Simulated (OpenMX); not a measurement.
# Ge (Fd-3m) in OpenMX: notebook, part 2 of 2

OpenMX 3.8.5. Earlier steps stand in the parts before.

**3. Single point, PBE**

The input, Ge.dat:

```
System.CurrrentDirectory             ./
System.Name                          Ge
DATA.PATH                            ./DFT_DATA13
level.of.stdout                      1
level.of.fileout                     1
Species.Number                       1
<Definition.of.Atomic.Species
  Ge  Ge7.0-s2p2d1           Ge_PBE13
Definition.of.Atomic.Species>

Atoms.Number                         2
Atoms.SpeciesAndCoordinates.Unit     FRAC
<Atoms.SpeciesAndCoordinates
    1  Ge    0.7500000000    0.7500000000    0.7500000000   2.000  2.000
    2  Ge    0.5000000000    0.5000000000    0.5000000000   2.000  2.000
Atoms.SpeciesAndCoordinates>

Atoms.UnitVectors.Unit               Ang
<Atoms.UnitVectors
     0.0000000000    2.8289100000    2.8289100000
     2.8289100000    0.0000000000    2.8289100000
     2.8289100000    2.8289100000    0.0000000000
Atoms.UnitVectors>

scf.XcType                           GGA-PBE
scf.SpinPolarization                 off
scf.ElectronicTemperature            580.226
scf.energycutoff                     300.0
scf.maxIter                          100
scf.EigenvalueSolver                 band
scf.Kgrid                            9 9 9
scf.Mixing.Type                      rmm-diisk
scf.Init.Mixing.Weight               0.05
scf.Min.Mixing.Weight                0.001
scf.Max.Mixing.Weight                0.3
scf.Mixing.History                   25
scf.Mixing.StartPulay                8
scf.criterion                        1.0e-8
scf.stress.tensor                    on
MD.Type                              nomd
```

Potentials or basis: OpenMX 2013 PBE set, Ge7.0-s2p2d1, grid cutoff 300 Ry.

Started as:

```
openmx Ge.dat -nt 1 > Ge.std
```

Ge.out:

```text
Required cutoff energy (Ryd) for 3D-grids = 300.0000
      Used cutoff energy (Ryd) for 3D-grids = 317.2935, 317.2935, 317.2935
  Num. of grids of a-, b-, and c-axes = 35, 35, 35

  Num.Grid1.    35
  Num.Grid2.    35
  Num.Grid3.    35

  Cell_Volume =    305.551130993487 (Bohr^3)
  GridVol     =      0.007126556991 (Bohr^3)
  Cell vectors (bohr) of the grid cell (gtv)
    gtv_a =  0.000000000000,  0.152738992753,  0.152738992753
    gtv_b =  0.152738992753,  0.000000000000,  0.152738992753
    gtv_c =  0.152738992753,  0.152738992753,  0.000000000000
    |gtv_a| =  0.216005555054
    |gtv_b| =  0.216005555054
    |gtv_c| =  0.216005555054

***********************************************************

***********************************************************
                  SCF history at MD= 1
***********************************************************

   SCF=   1  NormRD=  1.000000000000  Uele= -3.009451989106
   SCF=   2  NormRD=  0.337569358108  Uele= -3.006685065573
   SCF=   3  NormRD=  0.318908364807  Uele= -3.004062944428
   SCF=   4  NormRD=  0.225222460379  Uele= -2.990510042288
   SCF=   5  NormRD=  0.159177678943  Uele= -2.980707899937
   SCF=   6  NormRD=  0.112593818234  Uele= -2.973661408227
   SCF=   7  NormRD=  0.079708024740  Uele= -2.968607820968
   SCF=   8  NormRD=  0.056470714563  Uele= -2.964985529478
   SCF=   9  NormRD=  0.000852176602  Uele= -2.955961101037
   SCF=  10  NormRD=  0.000094885994  Uele= -2.955699355066
   SCF=  11  NormRD=  0.000019113964  Uele= -2.955716592992
   SCF=  12  NormRD=  0.000003190952  Uele= -2.955723676609
   SCF=  13  NormRD=  0.000000158235  Uele= -2.955725017555
   SCF=  14  NormRD=  0.000000009906  Uele= -2.955725082720
   SCF=  15  NormRD=  0.000000000183  Uele= -2.955725083497

***********************************************************
        Total energy (Hartree) at MD = 1
***********************************************************

  Uele.         -2.955725083497

  Ukin.          2.875730652520
  UH0.        -139.626019764216
  UH1.           0.006744530141
  Una.          -3.777866826962
  Unl.           1.247805126681
  Uxc0.         -2.550748872435
  Uxc1.         -2.550748872435
  Ucore.       134.093015454122
  Uhub.          0.000000000000
  Ucs.           0.000000000000
  Uzs.           0.000000000000
  Uzo.           0.000000000000
  Uef.           0.000000000000
  UvdW           0.000000000000
  Utot.        -10.282088572583

  Note:
[... 19 lines left out ...]
  (see also PRB 72, 045121(2005) for the energy contributions)

  Chemical potential (Hartree)      -0.156825424458

***********************************************************
           Eigenvalues (Hartree) of SCF KS-eq.
***********************************************************

   Chemical Potential (Hatree) =  -0.15682542445759
   Number of States            =   7.99999999999992
   Eigenvalues
              Up-spin           Down-spin

   kloop=0
   k1=  -0.44444 k2=  -0.44445 k3=  -0.44444

    1   -0.56027975002996  -0.56027975002996
    2   -0.43423609938719  -0.43423609938719
    3   -0.21172366334466  -0.21172366334466
    4   -0.21172345504749  -0.21172345504749
    5   -0.15077259590022  -0.15077259590022
    6   -0.01551853707153  -0.01551853707153
    7   -0.01551830191451  -0.01551830191451
    8    0.13855206483096   0.13855206483096
    9    0.21290174403413   0.21290174403413
   10    0.25793612289243   0.25793612289243
   11    0.25793819477862   0.25793819477862
   [... 15 higher levels ...]

   kloop=1
   k1=  -0.44444 k2=  -0.44445 k3=  -0.33333

    1   -0.56223982161111  -0.56223982161111
    2   -0.42203255068702  -0.42203255068702
    3   -0.24652071064940  -0.24652071064940
    4   -0.22479712629827  -0.22479712629827
    5   -0.10899702231346  -0.10899702231346
    6   -0.02667383324126  -0.02667383324126
    7    0.01035584417983   0.01035584417983
    8    0.10295913786549   0.10295913786549
    9    0.19876338572676   0.19876338572676
   10    0.24823529355094   0.24823529355094
   11    0.28186691816113   0.28186691816113
   [... 15 higher levels ...]

   [... 362 further k-points ...]

   kloop=364
   k1=   0.00000 k2=  -0.00000 k3=   0.00000

    1   -0.63041367804201  -0.63041367804201
    2   -0.15835471247387  -0.15835471247387
    3   -0.15834993765298  -0.15834993765298
    4   -0.15834993313484  -0.15834993313484
    5   -0.15791308383506  -0.15791308383506
    6   -0.06487577602977  -0.06487577602977
    7   -0.06482181641736  -0.06482181641736
    8   -0.06482181555972  -0.06482181555972
    9    0.11504087563702   0.11504087563702
   10    0.21577124209298   0.21577124209298
   11    0.21577124519897   0.21577124519897
   [... 15 higher levels ...]

***********************************************************
                   Mulliken populations
***********************************************************

  Total spin moment (muB)   0.000000000

                    Up spin      Down spin     Sum           Diff
      1   Ge      1.999989761  1.999989761   3.999979522   0.000000000
      2   Ge      2.000010239  2.000010239   4.000020478   0.000000000

 Sum of MulP: up   =     4.00000 down          =     4.00000
              total=     8.00000 ideal(neutral)=     8.00000

  Decomposed Mulliken populations

    1   Ge          Up spin      Down spin     Sum           Diff
            multiple
  s           0    0.793255785  0.793255785   1.586511570   0.000000000
   sum over m      0.793255785  0.793255785   1.586511570   0.000000000
  s           1    0.011543706  0.011543706   0.023087412   0.000000000
   sum over m      0.011543706  0.011543706   0.023087412   0.000000000
   sum over m+mul  0.804799491  0.804799491   1.609598982   0.000000000
  px          0    0.354076561  0.354076561   0.708153122   0.000000000
  py          0    0.354076809  0.354076809   0.708153617   0.000000000
  pz          0    0.354076838  0.354076838   0.708153675   0.000000000
   sum over m      1.062230207  1.062230207   2.124460414   0.000000000
  px          1   -0.007405161 -0.007405161  -0.014810322   0.000000000
  py          1   -0.007405077 -0.007405077  -0.014810155   0.000000000
  pz          1   -0.007405072 -0.007405072  -0.014810145   0.000000000
   sum over m     -0.022215311 -0.022215311  -0.044430621   0.000000000
   sum over m+mul  1.040014897  1.040014897   2.080029793   0.000000000
  d3z^2-r^2   0    0.030008434  0.030008434   0.060016868   0.000000000
  dx^2-y^2    0    0.030008512  0.030008512   0.060017024   0.000000000
  dxy         0    0.031719473  0.031719473   0.063438946   0.000000000
  dxz         0    0.031719468  0.031719468   0.063438935   0.000000000
  dyz         0    0.031719487  0.031719487   0.063438975   0.000000000
   sum over m      0.155175373  0.155175373   0.310350747   0.000000000
   sum over m+mul  0.155175373  0.155175373   0.310350747   0.000000000

    2   Ge          Up spin      Down spin     Sum           Diff
            multiple
  s           0    0.793272356  0.793272356   1.586544713   0.000000000
   sum over m      0.793272356  0.793272356   1.586544713   0.000000000
  s           1    0.011546431  0.011546431   0.023092861   0.000000000
   sum over m      0.011546431  0.011546431   0.023092861   0.000000000
   sum over m+mul  0.804818787  0.804818787   1.609637574   0.000000000
  px          0    0.354099208  0.354099208   0.708198415   0.000000000
  py          0    0.354099455  0.354099455   0.708198910   0.000000000
  pz          0    0.354099487  0.354099487   0.708198975   0.000000000
   sum over m      1.062298150  1.062298150   2.124596300   0.000000000
  px          1   -0.007414880 -0.007414880  -0.014829760   0.000000000
  py          1   -0.007414797 -0.007414797  -0.014829593   0.000000000
  pz          1   -0.007414790 -0.007414790  -0.014829581   0.000000000
   sum over m     -0.022244467 -0.022244467  -0.044488934   0.000000000
   sum over m+mul  1.040053683  1.040053683   2.080107366   0.000000000
  d3z^2-r^2   0    0.030001107  0.030001107   0.060002214   0.000000000
  dx^2-y^2    0    0.030001183  0.030001183   0.060002367   0.000000000
  dxy         0    0.031711821  0.031711821   0.063423643   0.000000000
  dxz         0    0.031711819  0.031711819   0.063423638   0.000000000
  dyz         0    0.031711839  0.031711839   0.063423677   0.000000000
   sum over m      0.155137769  0.155137769   0.310275538   0.000000000
   sum over m+mul  0.155137769  0.155137769   0.310275538   0.000000000

***********************************************************
       xyz-coordinates (Ang) and forces (Hartree/Bohr)
***********************************************************

<coordinates.forces
  2
    1    Ge     4.24336   4.24336   4.24336   0.000107886530  0.000107822914  0.000107862650
    2    Ge     2.82891   2.82891   2.82891  -0.000108115848 -0.000108052224 -0.000108091965
coordinates.forces>

***********************************************************
       Fractional coordinates of the final structure
***********************************************************

     1     Ge     0.75000000000000   0.75000000000000   0.75000000000000
     2     Ge     0.50000000000000   0.50000000000000   0.50000000000000
```

What came out:

* Free energy: -279.7904 eV
* Pressure: 6.2 GPa
* Band gap on the k mesh: none (metal or under the smearing width)

Caveat: the basis of atomic orbitals isn't converged, which shifts pressures, moduli and gaps.

**4. Single point, PBE (strain xx of 0.005 (engineering), atoms clamped)**

Ge.dat, as its differences from that of step 3:

```diff
@@ -20,4 +20,4 @@
      0.0000000000    2.8289100000    2.8289100000
-     2.8289100000    0.0000000000    2.8289100000
-     2.8289100000    2.8289100000    0.0000000000
+     2.8430545500    0.0000000000    2.8289100000
+     2.8430545500    2.8289100000    0.0000000000
 Atoms.UnitVectors>
@@ -40 +40,2 @@
 MD.Type                              nomd
+scf.Ngrid                            35 35 35
```

Potentials or basis: OpenMX 2013 PBE set, Ge7.0-s2p2d1, fixed grid of 35 × 35 × 35 points.

Started as:

```
openmx Ge.dat -nt 1 > Ge.std
```

It converged, with:

```yaml
Free_energy: -279.7988 eV
Pressure: 5.8 GPa
Largest_force: 0.010 eV/Å
Band_gap_on_the_k_mesh: none (metal or under the smearing width)
```

Forces on the atoms (eV/Å):
```
Ge   0.006  0.006  0.006
Ge  -0.006 -0.006 -0.006
```

Levels at points of the mesh, in eV from the Fermi level:
```csv
k point,band 1,band 2,band 3,band 4,band 5,band 6,band 7,band 8,band 9
"(0.00, 0.00, 0.00)",-12.84,-0.06,-0.06,-0.02,-0.02,2.50,2.50,2.53,7.40
```

Caveat: the basis of atomic orbitals isn't converged, which shifts pressures, moduli and gaps.

**5. Single point, PBE (strain xx of -0.005 (engineering), atoms clamped)**

Ge.dat, as its differences from that of step 4:

```diff
@@ -20,4 +20,4 @@
      0.0000000000    2.8289100000    2.8289100000
-     2.8430545500    0.0000000000    2.8289100000
-     2.8430545500    2.8289100000    0.0000000000
+     2.8147654500    0.0000000000    2.8289100000
+     2.8147654500    2.8289100000    0.0000000000
 Atoms.UnitVectors>
```

Started as:

```
openmx Ge.dat -nt 1 > Ge.std
```

The run converged. Its results:

```yaml
Free_energy: -279.7812 eV
Pressure: 6.6 GPa
Largest_force: 0.010 eV/Å
Band_gap_on_the_k_mesh: none (metal or under the smearing width)
```

Forces in eV/Å, atoms in the order of the input:
```
Ge   0.006  0.006  0.006
Ge  -0.006 -0.006 -0.006
```

Levels at points of the mesh, in eV from the Fermi level:
```tsv
k point	band 2	band 3	band 4	band 5	band 6	band 7
(0.00, 0.00, 0.00)	-0.07	-0.07	-0.03	0.00	2.47	2.50
```

Caveat: the basis of atomic orbitals isn't converged, which shifts pressures, moduli and gaps.

**6. Single point, PBE (strain yz of 0.005 (engineering), atoms clamped)**

Ge.dat, as its differences from that of step 5:

```diff
@@ -19,5 +19,5 @@
 <Atoms.UnitVectors
-     0.0000000000    2.8289100000    2.8289100000
-     2.8147654500    0.0000000000    2.8289100000
-     2.8147654500    2.8289100000    0.0000000000
+     0.0000000000    2.8359822750    2.8359822750
+     2.8289100000    0.0070722750    2.8289100000
+     2.8289100000    2.8289100000    0.0070722750
 Atoms.UnitVectors>
```

Potentials or basis: OpenMX 2013 PBE set, Ge7.0-s2p2d1, fixed grid of 35 × 35 × 35 points.

Started as:

```
openmx Ge.dat -nt 1 > Ge.std
```

Ge.out:

```text
Required cutoff energy (Ryd) for 3D-grids = 317.6500
      Used cutoff energy (Ryd) for 3D-grids = 316.2398, 318.3551, 318.3551
  Num. of grids of a-, b-, and c-axes = 35, 35, 35

  Num.Grid1.    35
  Num.Grid2.    35
  Num.Grid3.    35

  Cell_Volume =    305.549221298918 (Bohr^3)
  GridVol     =      0.007126512450 (Bohr^3)
  Cell vectors (bohr) of the grid cell (gtv)
    gtv_a =  0.000000000000,  0.153120840235,  0.153120840235
    gtv_b =  0.152738992753,  0.000381847482,  0.152738992753
    gtv_c =  0.152738992753,  0.152738992753,  0.000381847482
    |gtv_a| =  0.216545568942
    |gtv_b| =  0.216005892563
    |gtv_c| =  0.216005892563

***********************************************************

***********************************************************
                  SCF history at MD= 1
***********************************************************

   SCF=   1  NormRD=  1.000000000000  Uele= -3.009464301466
   SCF=   2  NormRD=  0.337677391918  Uele= -3.006697291771
   SCF=   3  NormRD=  0.319015094188  Uele= -3.004077512674
   SCF=   4  NormRD=  0.225328749527  Uele= -2.990537077447
[... 148 lines left out ...]
   sum over m+mul  1.040014120  1.040014120   2.080028240   0.000000000
  d3z^2-r^2   0    0.030005747  0.030005747   0.060011493   0.000000000
  dx^2-y^2    0    0.030006977  0.030006977   0.060013954   0.000000000
  dxy         0    0.031719369  0.031719369   0.063438739   0.000000000
  dxz         0    0.031719366  0.031719366   0.063438732   0.000000000
  dyz         0    0.031719384  0.031719384   0.063438769   0.000000000
   sum over m      0.155170843  0.155170843   0.310341687   0.000000000
   sum over m+mul  0.155170843  0.155170843   0.310341687   0.000000000

    2   Ge          Up spin      Down spin     Sum           Diff
            multiple
  s           0    0.793268460  0.793268460   1.586536920   0.000000000
   sum over m      0.793268460  0.793268460   1.586536920   0.000000000
  s           1    0.011549502  0.011549502   0.023099004   0.000000000
   sum over m      0.011549502  0.011549502   0.023099004   0.000000000
   sum over m+mul  0.804817962  0.804817962   1.609635925   0.000000000
  px          0    0.354084573  0.354084573   0.708169145   0.000000000
  py          0    0.354091214  0.354091214   0.708182427   0.000000000
  pz          0    0.354091237  0.354091237   0.708182473   0.000000000
   sum over m      1.062267023  1.062267023   2.124534046   0.000000000
  px          1   -0.007409565 -0.007409565  -0.014819130   0.000000000
  py          1   -0.007411781 -0.007411781  -0.014823563   0.000000000
  pz          1   -0.007411775 -0.007411775  -0.014823549   0.000000000
   sum over m     -0.022233121 -0.022233121  -0.044466242   0.000000000
   sum over m+mul  1.040033902  1.040033902   2.080067804   0.000000000
  d3z^2-r^2   0    0.030004338  0.030004338   0.060008675   0.000000000
  dx^2-y^2    0    0.030004994  0.030004994   0.060009988   0.000000000
  dxy         0    0.031715977  0.031715977   0.063431955   0.000000000
  dxz         0    0.031715973  0.031715973   0.063431945   0.000000000
  dyz         0    0.031712019  0.031712019   0.063424037   0.000000000
   sum over m      0.155153300  0.155153300   0.310306600   0.000000000
   sum over m+mul  0.155153300  0.155153300   0.310306600   0.000000000

***********************************************************
       xyz-coordinates (Ang) and forces (Hartree/Bohr)
***********************************************************

<coordinates.forces
  2
    1    Ge     4.24336   4.25397   4.25397  -0.000950507506  0.000108136391  0.000108175595
    2    Ge     2.82891   2.83598   2.83598   0.000948694340 -0.000108314845 -0.000108354052
coordinates.forces>

***********************************************************
       Fractional coordinates of the final structure
***********************************************************

     1     Ge     0.75000000000000   0.75000000000000   0.75000000000000
     2     Ge     0.50000000000000   0.50000000000000   0.50000000000000
```

Ge.std:

```text
*******************************************************
 Welcome to OpenMX   Ver. 3.8.5
 Copyright (C), 2002-2014, T. Ozaki
 OpenMX comes with ABSOLUTELY NO WARRANTY.
 This is free software, and you are welcome to
 redistribute it under the constitution of the GNU-GPL.
*******************************************************
[... 210 lines left out ...]
  Uzs   =       0.000000000000
  Uzo   =       0.000000000000
  Uef   =       0.000000000000
  UvdW  =       0.000000000000
  Utot  =     -10.282074802100

*******************************************************
             MD or geometry opt. at MD = 1
*******************************************************

outputting data on grids to files...

The calculation was normally finished.
```

What came out:

```
Free energy            : -279.7901 eV
Pressure               : 6.2 GPa
Largest force          : 0.050 eV/Å
Band gap on the k mesh : none (metal or under the smearing width)
```

Forces on the atoms (eV/Å):
```
Ge  -0.049  0.006  0.006
Ge   0.049 -0.006 -0.006
```

Caveat: the basis of atomic orbitals isn't converged, which shifts pressures, moduli and gaps.

**7. Overview**

| potentials or basis | cell | k mesh | gap on the mesh (eV) | pressure (GPa) | largest force (eV/Å) |
| --- | --- | --- | --- | --- | --- |
| OpenMX 2013 PBE set, Ge7.0-s2p2d1, grid cutoff 420 Ry | atom 1 moved by [0.0, -0.0354, -0.0354] A | 7 × 7 × 7 | 0.09 | - | 0.62 |
| OpenMX 2013 PBE set, Ge7.0-s2p2d1, grid cutoff 300 Ry | as given | 9 × 9 × 9 | none | 6.2 | - |
| OpenMX 2013 PBE set, Ge7.0-s2p2d1, fixed grid of 35 × 35 × 35 points | strain xx of 0.005 (engineering), atoms clamped | 9 × 9 × 9 | none | 5.8 | 0.01 |
| OpenMX 2013 PBE set, Ge7.0-s2p2d1, fixed grid of 35 × 35 × 35 points | strain xx of -0.005 (engineering), atoms clamped | 9 × 9 × 9 | none | 6.6 | 0.01 |
| OpenMX 2013 PBE set, Ge7.0-s2p2d1, fixed grid of 35 × 35 × 35 points | strain yz of 0.005 (engineering), atoms clamped | 9 × 9 × 9 | none | 6.2 | 0.05 |

Alike in all rows: task single point; level PBE; no spin polarisation; smearing fermi-dirac 0.05 eV.

Caveats: the basis of atomic orbitals isn't converged, which shifts pressures, moduli and gaps; an odd mesh through Γ misses points on the zone boundary, where band edges often lie (some runs).

Absolute energies hang on the potentials; compare differences alone.

**8. Against experiment**

Step 3. The gap isn't set beside the measured one, since this odd mesh misses points on the zone boundary.
